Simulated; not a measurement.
Input and command of a calculation (plane waves; scalar-relativistic PAW potentials unless the input names others):

```yaml
crystal:
  lattice:
    - [3.314363606, 0.0, 0.0]
    - [-1.657181803, 2.8703230802, 0.0]
    - [0.0, 0.0, 16.6586759938]
  atoms:
    - { symbol: W, position: [0.0, 0.0, -0.006002878] }
    - { symbol: Se, position: [0.3333333333, 0.6666666667, 0.0997031696] }
    - { symbol: Se, position: [0.3333333333, 0.6666666667, 0.9002968304] }
basis:
  ecutwfc: 500
kpoints:
  mp_grid: { grid: [12, 12, 2] }
hamiltonian:
  xc: r2scan
scf:
  occupations: { method: gaussian, width: 0.05 }
  max_iter: 100
output:
  forces: true
  eigenvalues: true
  stress: true
total_charge: 6
```

```bash
dft run input.yaml --threads 1 --pin off --max-ram 2560MiB --backend cpu --events-out ev --progress --plain --runs-dir out
```

Abridged log:
```
Basis set: ecut = 500 eV, 3961 PW (Γ), exchange–correlation on 100×100×500 points (64 copies of the dense FFT grid, shifted against one another)
Bands: 24, of which v1, the nominal top of the filled ones, is band 20 counted from 1 (19 counted from 0)
Symmetry: 6 space group operations
k-points: 38 of 288 (time reversal used)
SCF iter   1: F=—  HF=-21283.876404 eV  |F-HF|=—  |Δ(HF+E_count)|=         —  Δρ=3.21e-1  dr2=2.64e2  dr2_τ=8.81e0  ethr=1.77e-3  ⟨swp⟩=32.4  Hψ=16262  notcnv=0
SCF iter   2: F=—  HF=-21245.564237 eV  |F-HF|=—  |Δ(HF+E_count)|=    3.83e1  Δρ=2.49e-1  dr2=2.57e2  dr2_τ=4.82e1  ethr=1.77e-3  ⟨swp⟩=14.3  Hψ=7441  notcnv=0  defer=111
SCF iter   3: F=—  HF=-21189.383084 eV  |F-HF|=—  |Δ(HF+E_count)|=    5.62e1  Δρ=7.24e-2  dr2=1.16e1  dr2_τ=1.26e0  ethr=1.77e-3  ⟨swp⟩=16.2  Hψ=7784  notcnv=0  defer=105
SCF iter   4: F=—  HF=-21185.516481 eV  |F-HF|=—  |Δ(HF+E_count)|=    3.87e0  Δρ=3.25e-2  dr2=2.42e0  dr2_τ=3.43e-2  ethr=1.77e-3  ⟨swp⟩=9.9  Hψ=4188  notcnv=0  defer=94
SCF iter   5: F=—  HF=-21185.417557 eV  |F-HF|=—  |Δ(HF+E_count)|=   9.89e-2  Δρ=1.96e-2  dr2=3.92e0  dr2_τ=5.43e-2  ethr=1.77e-3  ⟨swp⟩=9.9  Hψ=4235  notcnv=0  defer=103
SCF iter   6: F=—  HF=-21185.085210 eV  |F-HF|=—  |Δ(HF+E_count)|=   3.32e-1  Δρ=8.34e-3  dr2=2.13e-1  dr2_τ=6.13e-3  ethr=1.77e-3  ⟨swp⟩=9.5  Hψ=2932  notcnv=0  defer=51
SCF iter   7: F=—  HF=-21185.140436 eV  |F-HF|=—  |Δ(HF+E_count)|=   5.52e-2  Δρ=3.52e-3  dr2=4.75e-2  dr2_τ=1.29e-3  ethr=5.33e-4  ⟨swp⟩=8.5  Hψ=3237  notcnv=0  defer=71
SCF iter   8: F=—  HF=-21185.135241 eV  |F-HF|=—  |Δ(HF+E_count)|=   5.20e-3  Δρ=1.37e-3  dr2=5.89e-3  dr2_τ=1.26e-4  ethr=1.19e-4  ⟨swp⟩=7.2  Hψ=2773  notcnv=0  defer=26
SCF iter   9: F=—  HF=-21185.134406 eV  |F-HF|=—  |Δ(HF+E_count)|=   8.35e-4  Δρ=2.07e-4  dr2=7.16e-5  dr2_τ=1.81e-5  ethr=1.47e-5  ⟨swp⟩=6.8  Hψ=3162  notcnv=0  defer=9
SCF iter  10: F=—  HF=-21185.134363 eV  |F-HF|=—  |Δ(HF+E_count)|=   4.31e-5  Δρ=4.27e-5  dr2=2.11e-6  dr2_τ=1.49e-7  ethr=1.79e-7  ⟨swp⟩=7.5  Hψ=3565  notcnv=0  defer=7
SCF iter  11: F=—  HF=-21185.134365 eV  |F-HF|=—  |Δ(HF+E_count)|=   2.18e-6  Δρ=9.33e-6  dr2=1.97e-7  dr2_τ=8.84e-9  ethr=5.27e-9  ⟨swp⟩=7.3  Hψ=3371  notcnv=0  defer=6
SCF iter  12: F=-21185.134366 eV  HF=-21185.134366 eV  |F-HF|=2.92e-8  |Δ(HF+E_count)|=   1.81e-7  Δρ=4.14e-6  dr2=4.86e-8  dr2_τ=4.33e-9  ethr=2.50e-10  ⟨swp⟩=34.6  Hψ=13201  notcnv=0
SCF 1 converged in 12 iterations: F = -21185.134366 eV  dr2 = 4.86e-8
SCF converged after 12 iterations
Free energy (F): -21185.134366 eV
Harris-Foulkes:  -21185.134366 eV  (|F-HF|=2.92e-8)
Internal energy: -21185.130142 eV  (E = F + TS)
E sigma→0 (E₀):  -21185.132254 eV
Entropy (-TS):   -0.004224 eV (-1.408 meV/atom)
Fermi energy:    -61.942880 eV
--- Forces (eV/Å), atoms counted from 1 ---
  atom   1  W      0.00000000     0.00000000     0.84697883
  atom   2  Se     0.00000000     0.00000000    45.77379277
  atom   3  Se     0.00000000     0.00000000   -46.62062348
--- Stress (GPa, compression-positive) ---
      156.227994       0.000000       0.000000
        0.000000     156.227994       0.000000
        0.000000       0.000000    -233.085673
  P = ⅓ Tr σ = 26.4568 GPa (264.568 kbar)
```

What is wrong with this input?

The fault is a net charge on a solid that should be neutral, 6 electrons a cell too few, offset by a uniform background, so that energy and pressure hang on that convention (total_charge: not typed → 6, the first being the value of the sound run). Setting it back cures it. The run converged all the same, with a total energy on another zero, pressure 26.46 GPa (with the neutralising background of the charged cell), largest force 46.621 eV/Å, no gap on the mesh, so convergence alone doesn't show that an input is right. A reference run from the same start on usual settings converged with pressure 0.32 GPa, largest force 2.960 eV/Å, gap on the mesh 1.65 eV.

The run took 2.3 min on 1 thread of Intel(R) Xeon(R) Processor @ 2.50GHz (Skylake/Cascade Lake) (shared host), peak memory 0.74 GiB.